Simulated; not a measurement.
## Calculated ³³S NMR of the central transition for K2VCuS4

Cell: a computed structure from the Materials Project (it need not be an observed phase), taken as it stands.

```
CELL_PARAMETERS angstrom
5.42875 0.00000 0.00000
2.71438 6.55998 0.00000
2.71438 0.00000 11.49821
ATOMIC_POSITIONS crystal
K 0.80693 0.75495 0.39381
K 0.54884 0.25711 0.89392
K 0.44084 0.74559 0.10770
K 0.18866 0.25051 0.61108
V 0.36684 0.25390 0.25300
V 0.62937 0.74611 0.74627
Cu 0.11876 0.75112 0.75393
Cu 0.87098 0.25596 0.24752
S 0.45381 0.45071 0.35733
S 0.54865 0.54995 0.63875
S 0.81333 0.93751 0.63950
S 0.90570 0.55065 0.86034
S 0.76635 0.05099 0.13966
S 0.10790 0.44756 0.14106
S 0.18544 0.05001 0.35784
S 0.24176 0.93707 0.85945
```

Atom numbers follow the list; atoms alike are taken as one site, whose name carries the number of the first.

The numbers come from a DFT calculation (PBE, plane waves and PAW (field gradients read without the response of the frozen cores, which leaves them typically 4 to 6 % off), scalar-relativistic, 420 eV cutoff, Γ-centred 6×4×3 k-points, Fermi–Dirac smearing 0.02 eV).

³³S has I = 3/2 and Q = -69.40 mb (Pyykkö 2018); at 11.7 T its Larmor frequency is ν₀ = 38.3 MHz. Only the quadrupole interaction is simulated: positions count from each site's isotropic chemical shift, and shift anisotropy, dipolar and J coupling are left out.

Task: What does the ³³S spectrum (static powder) show for each site?

Result: 

| site | first shell | C_Q (MHz) | η | P_Q (MHz) | δ_QIS (ppm) | breadth (kHz) |
| --- | --- | --- | --- | --- | --- | --- |
| S9 | 1 V at 2.18 Å, 1 Cu at 2.30 Å, angle 75°; also 1 K at 3.29 Å | -6.82 | 0.78 | 7.48 | -954 | 270 |
| S10 | 1 V at 2.19 Å, 1 Cu at 2.38 Å, angle 74°; also 1 K at 3.26 Å | -6.31 | 0.79 | 6.92 | -818 | 232 |
| S11 | 1 V at 2.14 Å, 1 Cu at 2.32 Å, angle 74°; also 2 K at 3.29–3.34 Å | -7.32 | 0.34 | 7.46 | -951 | 238 |
| S12 | 1 V at 2.24 Å, 1 Cu at 2.28 Å, angle 73°; also 1 K at 3.29 Å | 6.89 | 0.71 | 7.45 | -946 | 266 |
| S13 | 1 V at 2.28 Å, 1 Cu at 2.31 Å, angle 73° | 8.28 | 0.44 | 8.53 | -1243 | 324 |
| S14 | 1 V at 2.16 Å, 1 Cu at 2.32 Å, angle 74°; also 2 K at 3.22–3.33 Å | -6.94 | 0.51 | 7.23 | -892 | 238 |
| S15 | 1 V at 2.19 Å, 1 Cu at 2.35 Å, angle 73°; also 1 K at 3.32 Å | -6.81 | 0.66 | 7.29 | -907 | 252 |
| S16 | 1 V at 2.21 Å, 1 Cu at 2.26 Å, angle 76° | 6.48 | 0.78 | 7.10 | -860 | 244 |

δ_QIS = −(ν_Q²/30ν₀²)[I(I+1) − 3/4](1 + η²/3) × 10⁶ ppm with ν_Q = 3|C_Q|/[2I(2I−1)]; it falls as 1/B₀² in ppm, and the breadth as 1/B₀ in kHz.

At S11, S14 and S15 V_zz points along the longer of its two bonds, to Cu (within 11°) in each case. At S12 and S13 V_zz stands upright on the plane of its two bonds (within 2°) in each case.

The largest force is 1.3 eV/Å, so the atoms aren't at the calculated equilibrium and relaxing them would move these values.

The run behind this (16 atoms in its input) took 2.8 min on one thread of Intel Xeon Platinum 8375C (Ice Lake), with a peak memory of 1.3 GiB. Command: `dft run input.yaml --threads 1 --pin off --max-ram 3072MiB --backend cpu --events-out ev --progress --plain --runs-dir out`. The host was shared with other jobs. The program was a development build.
